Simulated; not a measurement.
The geometry is COD entry 1530903, unchecked; take it as a test cell.

ZrCl: DFT, LDA, PAW with the program's default frozen-core files, scalar-relativistic.

Command: `dft run input.yaml --threads 1 --pin off --max-ram 4096MiB --backend cpu --events-out ev --progress --plain --runs-dir out` The run took 22 s on 1 thread of AMD EPYC 9R45 (Zen 5) (shared host), peak memory 0.54 GiB.

```yaml
crystal:
  lattice:
    - [1.7049985652, 0.9843813806, 8.88667]
    - [-1.7049985652, 0.9843813806, 8.88667]
    - [0.0, -1.9687627612, 8.88667]
  atoms:
    - { symbol: Zr, position: [0.1276, 0.1276, 0.1276] }
    - { symbol: Zr, position: [0.8724, 0.8724, 0.8724] }
    - { symbol: Cl, position: [0.3708, 0.3708, 0.3708] }
    - { symbol: Cl, position: [0.6292, 0.6292, 0.6292] }
kpoints:
  mp_grid: { grid: [9, 9, 9] }
  band_path:
    path:
      - [0.0, 0.0, 0.0]
      - [0.5, 0.5, 0.5]
      - [0.8251532559, 0.1748467441, 0.5]
      - [0.5, -0.1748467441, 0.1748467441]
      - [0.5, 0.0, 0.0]
      - [0.0, 0.0, 0.0]
      - [0.3374233721, -0.3374233721, 0.0]
      - [0.6625766279, 0.0, 0.3374233721]
      - [0.5, 0.0, 0.5]
    npoints: 14
scf:
  occupations: { method: fermi_dirac, width: 0.02 }
hamiltonian:
  xc: lda
  pseudopotentials: { kind: paw }
output:
  forces: true
  stress: true
  eigenvalues: true
  efg: { contact_densities: true }
  populations: true
  bader: true
  dos: { projected: true, de: 0.2, e_range: [-14, 8] }
  write_density: true
  write_potential: true
  elf: true
  volumetric_format: npy
```

Output:

```
basis.fft_grid_basis auto: the FFT boxes are laid along the combinations [[1, -1, 0], [0, 1, 0], [0, -1, 1]] of the cell's own vectors, 3.410, 9.102 and 3.410 Å long. The dense box has 24×64×24 points. Along the cell's own vectors, as sized, it would have 64×64×64, 7.11 times as many. Of the 12 symmetry operations that the crystal satisfies within crystal.symmetry.tolerance (time reversal apart; of a slab, those that keep its plane) the dense box along the cell's own vectors carries 12, and the one as laid loses 8 of those. basis.fft_grid_basis: typed keeps the cell's own vectors: state it where this run's energies or levels are differenced outside the engine with another run's, or held beside a run that keeps those vectors. Those combinations have planes normal to reciprocal vector 3, as the cell's own vectors have. Each planar average written beside output.write_density, output.write_potential has a row for each plane of the box: 24. The volumetric files lie along those combinations, not along the cell's own vectors: a cube or XSF file states them, and fields.json those of NumPy files.
Zr: output.efg is read without spin–orbit coupling, which moves field gradients at and beside such atoms by some per cent and up to a factor of two; PAW files take it under magnetization.noncollinear and magnetization.spin_orbit
Engine: dft
Pseudopotentials: kind: paw
Pseudopotential: Zr, paw, valence charge 12, recommended cutoff 420 eV (normal)
Pseudopotential: Cl, paw, valence charge 7, recommended cutoff 420 eV (normal)
Functional definition: SPW92
  exchange = slater_x
  correlation = pw_c
Crystal: 4 atoms, lattice volume = 89.491 Å³
Basis set: ecut = 420 eV, 1739 PW (Γ), FFT grids on a1−a2, a2, −a2+a3
Bands: 23, of which v1, the nominal top of the filled ones, is band 19 counted from 1 (18 counted from 0)
Symmetry: 12 space group operations
Space group: R-3m (ITA 166), of the structure as read, at distance tolerance 4.5e-5 Å
k-points: 85 of 729
Non-local potential: Zr, projectors of the file, l = 0: 3, l = 1: 2, l = 2: 2, l = 3: 2
Non-local potential: Cl, projectors of the file, l = 0: 2, l = 1: 2, l = 2: 2
PAW form: soft (Blöchl's): semilocal exchange-correlation on the pseudo side does not see the compensation charge
PAW frozen core: Zr, regenerated for the run's functional, and the local potential with it (the file was generated under x = pbe(κ = 0.804, μ = 0.2195149727645171), c = pbe(β = 0.06672455060314922))
PAW frozen core: Cl, regenerated for the run's functional, and the local potential with it (the file was generated under x = pbe(κ = 0.804, μ = 0.2195149727645171), c = pbe(β = 0.06672455060314922))
PAW one-centre angular grid: Zr, 590 points (default); XC on 64 Gauss nodes
PAW one-centre angular grid: Cl, 110 points (default); XC on 64 Gauss nodes
Initial density: superposition of atomic densities (neutral atoms: chi_scale 0, normalization atom), corrected by the library's trained network
Initial wavefunctions: pseudopotential atomic-orbital guess
Functional: x = slater, c = lda
SCF iter   1: F=—  HF=-10245.157969 eV  |F-HF|=—  |Δ(HF+E_count)|=         —  Δρ=8.85e-3  dr2=1.54e-1  ethr=1.77e-3  ⟨swp⟩=4.8  Hψ=7055  notcnv=0
preconditioner: auto → Resta (q_TF=auto, 2.365 Å⁻¹)  ε∞=10.8  [insulator: Δε(μ)=0.109 eV  Ē_g=5.887 eV  σ=0.020 eV  W_gap=0.72  n_scr=24 (ndim 8)  ℏωp=18.4 eV  f_vac=0.000  D(μ)=0.35/eV (n_scr^D=2)  ε∞_Penn≈10.8]
SCF iter   2: F=—  HF=-10245.144624 eV  |F-HF|=—  |Δ(HF+E_count)|=   1.33e-2  Δρ=4.64e-3  dr2=3.72e-2  ethr=4.05e-4  ⟨swp⟩=1.0  Hψ=2635  notcnv=0
SCF iter   3: F=—  HF=-10245.140577 eV  |F-HF|=—  |Δ(HF+E_count)|=   4.05e-3  Δρ=6.83e-4  dr2=6.79e-4  ethr=9.78e-5  ⟨swp⟩=1.6  Hψ=2020  notcnv=0
SCF iter   4: F=—  HF=-10245.140510 eV  |F-HF|=—  |Δ(HF+E_count)|=   6.65e-5  Δρ=1.25e-4  dr2=1.48e-5  ethr=1.79e-6  ⟨swp⟩=2.3  Hψ=2790  notcnv=0
SCF iter   5: F=—  HF=-10245.140510 eV  |F-HF|=—  |Δ(HF+E_count)|=   2.89e-7  Δρ=2.26e-5  dr2=8.97e-7  ethr=3.90e-8  ⟨swp⟩=2.3  Hψ=3265  notcnv=0
SCF iter   6: F=-10245.140510 eV  HF=-10245.140510 eV  |F-HF|=9.27e-9  |Δ(HF+E_count)|=   2.02e-8  Δρ=6.29e-6  dr2=5.51e-8  ethr=2.63e-10  ⟨swp⟩=9.0  Hψ=13466  notcnv=0
SCF 1 converged in 6 iterations: F = -10245.140510 eV  dr2 = 5.51e-8
  greatest PAW one-centre occupation: 0.998 electrons in one spin orbital (limit 2), on the Zr atom at site 1 (counted from 0), in its partial waves of l = 0
NSCF: frozen V_eff on 113 k-points
SCF converged after 6 iterations
Free energy (F): -10245.140510 eV
Harris-Foulkes:  -10245.140510 eV  (|F-HF|=9.27e-9)
Internal energy: -10245.140049 eV  (E = F + TS)
E sigma→0 (E₀):  -10245.140280 eV
Entropy (-TS):   -0.000461 eV (-0.115 meV/atom)
Fermi energy:    9.196632 eV
--- Per-component energies (eV) ---
  E_band       = -276.246998
  E_kinetic    = 982.534578
  E_local      = -2029.789675  (includes V_loc(G=0)·N_el)
  E_nonlocal   = 229.522657
  E_hartree    = 662.510686
  E_xc         = -530.220803
  E_vxc        = -620.720006  (∫ρ·V_xc dr)
  E_paw        = -6948.065981  (= ΣΔE_a)
  E_vpaw       = -162.818787  (= ΣTr[D̂ρ^β])
  E_aug_tail   = 0.000249  (compensation charges beyond the density's cutoff)
  E_ewald      = -2612.753545
  E_core_change = 1.121785  (= ΣΔE_core)
  E_smearing   = -0.000461  (= −TS)
  E_closure    = 0.000000  (closes the sum)
  Σ components = -10245.140510   (vs F -10245.140510, Δ=0.00e0)
--- Forces (eV/Å), atoms counted from 1 ---
  atom   1  Zr    -0.00000000     0.00000000    -5.18097745
  atom   2  Zr     0.00000000    -0.00000000     5.18097745
  atom   3  Cl     0.00000000    -0.00000000     3.93799702
  atom   4  Cl    -0.00000000     0.00000000    -3.93799702
  max |Σ_I F_I| component: 1.33e-15 eV/Å
--- Stress (GPa, compression-positive) ---
       -3.130417       0.000000       0.000000
        0.000000      -3.130417       0.000000
        0.000000       0.000000     -10.714238
  P = ⅓ Tr σ = -5.6584 GPa (-56.584 kbar)
--- PAW observables at the nuclei: V_zz in 10²¹ V/m², potentials from the cell's mean, atoms counted from 1 ---
  atom   1  Zr V_zz =    +1.415057   η = 0.0000   by run symmetry: allowed
            electrostatic potential = -5922.965211 V   contact ρ = 488389.817814 e/Å³
  atom   2  Zr V_zz =    +1.415057   η = 0.0000   by run symmetry: allowed
            electrostatic potential = -5922.965211 V   contact ρ = 488389.817814 e/Å³
  atom   3  Cl V_zz =   +13.168455   η = 0.0000   by run symmetry: allowed
            electrostatic potential = -1779.306580 V   contact ρ = 23911.687145 e/Å³
  atom   4  Cl V_zz =   +13.168455   η = 0.0000   by run symmetry: allowed
            electrostatic potential = -1779.306580 V   contact ρ = 23911.687145 e/Å³
--- Band table (eV; the first three rows and the last of 85) ---
  k-point 0: bands = ["-39.9440", "-39.6977", "-18.3962", "-17.7909", "-17.7909", "-17.5063", "-17.5063", "-17.4971", "-6.6943", "-5.0529", "3.5408", "5.8192", "6.1793", "7.3074", "7.3074", "7.5321", "8.2009", "8.2009", "9.3561", "9.3561", "9.4409", "9.4409", "11.4448"]
  k-point 1: bands = ["-39.9324", "-39.6992", "-18.3852", "-17.8811", "-17.8131", "-17.5420", "-17.5072", "-17.4675", "-6.5965", "-5.0204", "3.7371", "5.7938", "6.2831", "6.8341", "7.1759", "7.6914", "7.7969", "8.1701", "9.0413", "9.4220", "9.6519", "9.7141", "11.3379"]
  k-point 2: bands = ["-39.9011", "-39.7050", "-18.3651", "-18.0609", "-17.8658", "-17.6157", "-17.5125", "-17.4464", "-6.3244", "-4.9495", "4.1811", "5.1598", "6.3181", "6.8182", "6.8771", "7.2819", "7.6636", "8.0551", "8.5750", "9.6383", "9.7380", "10.3986", "11.0432"]
  k-point 84: bands = ["-39.9324", "-39.6992", "-18.3851", "-17.8812", "-17.8131", "-17.5420", "-17.5072", "-17.4676", "-6.5911", "-5.0302", "4.1406", "4.7909", "6.7852", "6.8692", "7.1866", "7.7621", "8.0866", "8.1275", "9.0024", "9.3957", "9.4673", "9.7283", "11.3132"]
--- Löwdin populations: 4 sites ---
  site symbol       q [e]
     0     Zr     11.6361
     1     Zr     11.6361
     2     Cl      7.2401
     3     Cl      7.2401
  spilling = 0.006514 (of n_electrons = 38.000000)
--- Bader charges: 4 sites ---
  site symbol  charge [e]  shift [e]
     0     Zr      0.5465     0.0000
     1     Zr      0.5465     0.0000
     2     Cl     -0.5465     0.0000
     3     Cl     -0.5465     0.0000
  estimated error of the sums over rays = 2.0e-4 e
```

populations.tsv:

```
# site	symbol	l	j	q
# orbitals = lowdin
# n_electrons = 38.000000
# spilling = 0.006514
0	Zr	0_4S	-	1.953850
0	Zr	0_5S	-	0.750750
0	Zr	1_4P	-	5.974990
0	Zr	2_4D	-	2.956496
1	Zr	0_4S	-	1.953850
1	Zr	0_5S	-	0.750750
1	Zr	1_4P	-	5.974990
1	Zr	2_4D	-	2.956496
2	Cl	0_3S	-	1.952269
2	Cl	1_3P	-	5.287873
3	Cl	0_3S	-	1.952269
3	Cl	1_3P	-	5.287873
```

bader_charges.tsv:

```
# site	symbol	x_ang	y_ang	z_ang	partial_charge_e	electrons	volume_ang3	relative_density_drop	shared_charge_e	partial_wave_shift_e
# quadrature_error_electrons = 2.0e-4
0	Zr	0.0000	0.0000	3.4018	0.54653	39.45347	21.43	-	0.54653	0.00000
1	Zr	0.0000	0.0000	23.2582	0.54653	39.45347	21.43	-	0.54653	0.00000
2	Cl	0.0000	0.0000	9.8855	-0.54653	17.54653	23.31	-	-0.54653	0.00000
3	Cl	0.0000	0.0000	16.7745	-0.54653	17.54653	23.31	-	-0.54653	0.00000
```
